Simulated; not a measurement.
Theory: DFT PBE, scalar-relativistic, plane waves, PAW. Settings: cutoff 420 eV, Γ-centred meshes spaced at most about 0.3 Å⁻¹, and about 0.25 Å⁻¹ or finer for metals (2π included), Gaussian smearing. No spin polarisation.

Each guess is relaxed in cell and atoms at zero pressure, on a coarse mesh first where it starts far from rest and then on a converged one. The steps can't lower the symmetry of the start, but it can rise. Energies are static (0 K, no zero-point motion).

Two unrelaxed guesses for In₂Se₃:

A.

```yaml
crystal:
  lattice:
    - [3.88986, 0.00000, 0.00000]
    - [0.00000, 5.38705, 0.00000]
    - [0.00000, 0.00000, 6.58542]
  atoms:
    - { symbol: In, position: [0.50000, 0.00000, 0.50000] }
    - { symbol: In, position: [0.00000, 0.00000, 0.50000] }
    - { symbol: Se, position: [0.50000, 0.00000, 0.20185] }
    - { symbol: Se, position: [0.50000, 0.00000, 0.79815] }
    - { symbol: Se, position: [0.00000, 0.00000, 0.00000] }
```

B.

```yaml
crystal:
  lattice:
    - [2.30988, -4.06764, 0.00000]
    - [2.30988, 4.06764, 0.00000]
    - [0.00000, 0.00000, 7.23813]
  atoms:
    - { symbol: In, position: [0.00000, 0.00000, 0.00000] }
    - { symbol: In, position: [0.00000, 0.00000, 0.50000] }
    - { symbol: Se, position: [0.50000, 0.50000, 0.50000] }
    - { symbol: Se, position: [0.25411, 0.74589, 0.50000] }
    - { symbol: Se, position: [0.74589, 0.25411, 0.50000] }
```

Question: Where do they end, and which end is lower?

Answer: B ends lower, by 201 meV/atom. A: Pmmm at 27.6 Å³/atom → Pmmm at 28.1 Å³/atom; B: Cmmm at 27.2 Å³/atom → Cmmm at 36.7 Å³/atom. Counting Se atoms around In (those within 1.25 times the shortest such distance or 1.15 times the sum of covalent radii, 1.27 where that leaves under three; a plus sign parts nearer from farther groups; the shortest distance is added where it exceeds 1.18 times the sum of covalent radii; a slash parts the counts of unlike sites), the end of A has In 2/6+12 from 4.0 Å and the end of B has In 4/8+8 from 4.1 Å. End of A. Conventional cell: a = 2.847 Å, b = 5.936 Å, c = 8.318 Å. In on its first site is surrounded by 2 Se at 2.73 Å and 4 In at 2.85–2.97 Å; In on its second site is surrounded by 4 In at 2.85–2.97 Å; Se on a site of symmetry mm2 has 1 In at 2.73 Å, 3 Se at 2.85–2.86 Å and 2 Se at 3.29 Å; 1 more site not described. End of B. Conventional cell: a = 5.543 Å, b = 10.992 Å, c = 6.018 Å. Around In on its first site lie 2 In at 3.01 Å; In on its second site has 4 Se at 2.75–2.77 Å and 2 In at 3.01 Å; around Se on a site of symmetry mmm lie 2 Se at 2.74 Å and 2 In at 2.77 Å; 1 more site not described.

Ends held by symmetry can be saddle points. Neither end is the lowest form computed: that has space group P6_1 (No. 169), is reached from a Materials Project cell and lies 0.61 eV/atom below the better end. Even the lowest of the cells shown lies +0.08 eV/atom against the elements. Some candidate types were left out of the draw beforehand, so a known form may be missing.
